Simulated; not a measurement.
**CaC2: a single-point run**

The task is a single-point run on CaC2. The structure is shown as the input types it.

Method: density functional or hybrid calculation with the settings of its input, plane waves (as first typed).

## 1. The system as given

Symmetry: C2/m, No. 12, monoclinic system. Conventional cell: a = 7.167 Å, b = 3.825 Å, c = 7.397 Å, α = 90.00°, β = 107.04°, γ = 90.00°. Ca (site symmetry m) has 9 C at 2.56 to 2.92 Å as nearest neighbours. C (site symmetry m) has 1 C at 1.25 Å as nearest neighbours.

Coordinates:

```xyz
6
Lattice="3.5834 -1.9126 -0.0001 3.5834 1.9126 -0.0001 -2.1672 0.0000 7.0722" Properties=species:S:1:pos:R:3 pbc="T T T"
Ca    4.0786    0.0000    5.3281
Ca    0.9211    0.0000    1.7439
C    -0.6545    0.0000    3.9896
C     5.6541    0.0000    3.0824
C     3.1126    0.0000    0.4113
C     1.8870    0.0000    6.6607
```

## 2. The calculation

input.yaml reads:

```yaml
crystal:
  lattice:
    - [3.5834065782, -1.9126337814, -9.83657e-05]
    - [3.5834065782, 1.9126337814, -9.83657e-05]
    - [-2.1671635425, 0.0, 7.0721969532]
  atoms:
    - { symbol: Ca, position: [0.7969129881, 0.7969129881, 0.7534079609] }
    - { symbol: Ca, position: [0.2030870119, 0.2030870119, 0.2465920391] }
    - { symbol: C, position: [0.0792642426, 0.0792642426, 0.564122559] }
    - { symbol: C, position: [0.9207357574, 0.9207357574, 0.435877441] }
    - { symbol: C, position: [0.4519050254, 0.4519050254, 0.0581749899] }
    - { symbol: C, position: [0.5480949746, 0.5480949746, 0.9418250101] }
kpoints:
  mp_grid: { grid: [6, 6, 4] }
hamiltonian:
  xc: pbesol
scf:
  occupations: { method: fixed }
  n_extra_bands: 5
  max_iter: 59
output:
  forces: true
  stress: true
  eigenvalues: true
basis:
  ecutwfc: 160
```

Started as:

```console
$ dft run input.yaml --threads 4 --pin off --max-ram 4608MiB --backend cpu --events-out ev --progress --plain --runs-dir out
```

**Question.** How will this run end, and is anything wrong with its input?

This run ends as converged, with warnings (cutoff below recommended). Its log warns: «basis.ecutwfc = 160 eV is below the records' recommended 420 eV ...»

In the input, basis.ecutwfc is 160. The basis cutoff is far too low: the plane waves can't represent the orbitals near the cores. The potentials' recommended cutoff is 420 eV.

Run again and compare: delete basis.ecutwfc (the default then holds).

Of two timed runs behind this (inputs of 6 atoms), the shorter took 0.62 s of wall time and the longer 2.6 s, on 4 threads of Intel Xeon Platinum 8488C (Sapphire Rapids). For example: PBEsol single point, 2.6 s. The hosts were shared, and the program was a development build.
